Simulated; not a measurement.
# Li3P: the cost of one run

All numbers below are computed with an electronic-structure code (DFT PBEsol, plane waves, PAW, scalar-relativistic, no spin polarisation).

**1. The starting structure**

The cell holds 8 atoms (Li6P2): a = 4.228 Å, b = 4.228 Å, c = 7.555 Å, α = 90.00°, β = 90.00°, γ = 120.00°.

Structure file:

```
Li P
1.0
     4.22751    0.00000    0.00000
    -2.11375    3.66113    0.00000
     0.00000    0.00000    7.55465
Li P
6 2
Direct
  0.00000 0.00000 0.25000
  0.00000 0.00000 0.75000
  0.33330 0.66670 0.58390
  0.66660 0.33330 0.08390
  0.33330 0.66670 0.91610
  0.66670 0.33340 0.41610
  0.33330 0.66670 0.25000
  0.66660 0.33330 0.75000
```

**2. Molecular dynamics**

File input.yaml:

```yaml
crystal:
  lattice:
    - [4.227508, 0.0, 0.0]
    - [-2.113754, 3.661134, 0.0]
    - [0.0, 0.0, 7.554648]
  atoms:
    - { symbol: Li, position: [0.0, 0.0, 0.25] }
    - { symbol: Li, position: [0.0, 0.0, 0.75] }
    - { symbol: Li, position: [0.3333, 0.6667, 0.5839] }
    - { symbol: Li, position: [0.6666, 0.3333, 0.0839] }
    - { symbol: Li, position: [0.3333, 0.6667, 0.9161] }
    - { symbol: Li, position: [0.6667, 0.3334, 0.4161] }
    - { symbol: P, position: [0.3333, 0.6667, 0.25] }
    - { symbol: P, position: [0.6666, 0.3333, 0.75] }
kpoints:
  mp_grid: { grid: [4, 4, 2] }
magnetization:
  spin_polarized: false
scf:
  occupations: { method: cold, width: 0.15 }
hamiltonian:
  pseudopotentials: { kind: paw }
  xc: pbesol
basis:
  ecutwfc: 420
md:
  timestep: 2.0
  n_steps: 30
  ensemble: nve
  temperature: 300.0
  initial_velocities: maxwell_boltzmann
  seed: 525333
```

Run with:

```
> dft run input.yaml --threads 2 --pin off --max-ram 2560MiB --backend cpu --events-out ev --progress --plain --runs-dir out
```

What time and memory should one allow on 2 threads of Arm Neoverse V1, shared host?

About 37 s, with a peak of 0.35 GiB.
